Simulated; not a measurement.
**GePd: pressure against volume**

Reference cell: an entry of the Crystallography Open Database (COD) whose atoms were relaxed with PBE, the cell held.

```cif
data_GePd
_symmetry_space_group_name_H-M 'Pnma'
_symmetry_Int_Tables_number 62
_cell_length_a 5.7820
_cell_length_b 3.4810
_cell_length_c 6.2590
_cell_angle_alpha 90.000
_cell_angle_beta 90.000
_cell_angle_gamma 90.000
loop_
_atom_site_label
_atom_site_type_symbol
_atom_site_symmetry_multiplicity
_atom_site_Wyckoff_symbol
_atom_site_fract_x
_atom_site_fract_y
_atom_site_fract_z
Ge Ge 4 c 0.8171 0.7500 0.5754
Pd Pd 4 c 0.9935 0.7500 0.1886
```

One atom of each set is listed.

Level of theory: DFT, PBE, plane waves and PAW, scalar-relativistic, 420 eV cutoff, Γ-centred 8×13×8 k-points, Fermi–Dirac smearing 0.05 eV.

The cell is scaled uniformly, and the ions relax again at each size.

| V/V₀ | pressure (GPa) |
| --- | --- |
| 0.94 | 18.8 |
| 0.96 | 14.5 |
| 0.98 | 10.7 |
| 1.00 | 7.2 |
| 1.02 | 4.2 |
| 1.04 | ? |
| 1.06 | -0.8 |

Question: Estimate the row at V/V₀ = 1.04 and the bulk modulus.

Answer: pressure (GPa): 1.6. Worked: a parabola in ln(V/V₀) through the other 6 rows gives 1.5 GPa there. It crosses zero pressure at V/V₀ = 1.053, the equilibrium volume of this functional, where the bulk modulus is B = −dP/d ln V = 120 GPa. The shape of the cell is held, so in this non-cubic crystal both values are those of uniform scaling, and B is an upper bound to the hydrostatic one.

Run times: 7 timed runs behind this (inputs of 8 atoms) took 2.1 to 5 min of wall time each (median 3.9 min), on one thread of Intel Xeon Platinum 8488C (Sapphire Rapids). Launch command: `dft run input.yaml --threads 1 --pin off --max-ram 3072MiB --backend cpu --events-out ev --progress --plain --runs-dir out`. The hosts were shared with other jobs. The program was a development build.
